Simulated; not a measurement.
Runs of the program on GdPd3. The structure is cubic, space group Pm-3m (No. 221). Conventional cell: a = 4.080 Å, b = 4.080 Å, c = 4.080 Å, α = 90.00°, β = 90.00°, γ = 90.00°. Around Gd (site symmetry m-3m) lie 12 Pd at 2.88 Å. Pd (site symmetry 4/mmm) has 4 Gd at 2.88 Å and 8 Pd at 2.88 Å as nearest neighbours.

```csv
task,level,cell,k mesh,points for each segment of the path,mesh quality,gap on the mesh (eV),pressure (GPa),moment (μB),relaxed volume (Å³/atom)
single point,B3LYP,as given,4 × 4 × 4,-,coarse,none,12.0,7.09,-
relaxation of cell and atoms,PBEsol+D3(BJ),relaxed,7 × 7 × 7,-,not flagged,-,0.0,7.05,16.19
relaxation of cell and atoms,PBEsol+D4,relaxed,7 × 7 × 7,-,not flagged,none,0.0,7.05,16.61
band structure,HSE06,as given,4 × 4 × 4,4,coarse,none,(a),7.09,-
```

Alike in all rows: potentials or basis built-in PAW; spin collinear, ferromagnetic start; cutoff (eV) 420; smearing fermi-dirac 0.05 eV.

Question: Fill in the values left out.

Answer: (a) 4.6.

Caveats: some runs use coarse meshes; spin-orbit coupling is left out, which moves the levels of the heavy elements; the PAW data sets come from PBE, with cores solved anew for the run's functional, which leaves a small shift of forces and pressure; the magnetic or orbital state may not be the lowest (some runs); the thresholds are loose for stress (some runs); the plane-wave basis is chosen anew once the cell has moved, so the energies of steps on either side of that aren't comparable (some runs); without U or exact exchange the f levels are misplaced, which can close gaps and shift moments and volumes (some runs); pairwise dispersion overbinds metals, which lowers pressure and volume (some runs).

A k mesh can miss the band edges, and the runs leave out spin-orbit coupling on Gd, Pd.

A gap of «none» marks a metal or a gap under the smearing width.

Runs at the PBE level aren't shown here.

Wall-clock times with 4 atoms in the input: PBEsol+D4 cell relaxation, 22 s; PBEsol+D3(BJ) cell relaxation, 25 s; B3LYP single point, 54 s; HSE06 band structure, 4.5 min. They ran on 2 threads of Intel Xeon Platinum 8375C (Ice Lake) or Intel Xeon Platinum 8488C (Sapphire Rapids). Launch command: `dft run input.yaml --threads 2 --pin off --max-ram 5632MiB --backend cpu --events-out ev --progress --plain --runs-dir out`. This isn't a like-for-like benchmark. The hosts were shared, so the times are rough. The program was a development build.
